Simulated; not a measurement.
## CuI: the effect of functional

Crystal: CuI.

```xyz
4
Lattice="4.2517 0.0000 0.0000 -2.1259 3.6821 0.0000 0.0000 0.0000 6.9942" Properties=species:S:1:pos:R:3 pbc="T T T"
I     2.1259    1.2274    6.1898
I     0.0000    2.4547    2.6928
Cu    2.1259    1.2274    3.4971
Cu    0.0000    2.4547    0.0000
```

Measurements of this composition are mostly on another form, of space group No. 216.

The cell isn't the ideal one: volume scaled by 0.96.

Alike in all runs:

```yaml
Program: an electronic-structure code
Task: single point
Potentials_or_basis: all-electron LAPW, scalar-relativistic
Cutoff: 272 eV (chosen from the basis error)
Basis_error_allowed: 0.002 eV/atom
k_mesh: 7 × 7 × 4
Occupations: fermi-dirac, width 0.05 eV
Spin: no spin polarisation
```

```tsv
functional	gap on the mesh (eV)	pressure (GPa)	largest force (eV/Å)
LDA	?	?	?
PBEsol	1.10	-1.8	0.17
r2SCAN	1.71	0.0	0.19
```

Q: What does the run with functional LDA give?

A: gap on the mesh 1.03 eV; pressure -3.6 GPa; largest force 0.15 eV/Å.

Caveats: spin-orbit coupling is left out, which moves the levels of the heavy elements.

Wall time of the runs with 4 atoms in the input: LDA single point, 38 s; PBEsol single point, 39 s; r2SCAN single point, 42 s. They ran on 2 threads of Arm Neoverse V2. This isn't a like-for-like benchmark. The hosts were shared, so the times are rough. The program was a development build.
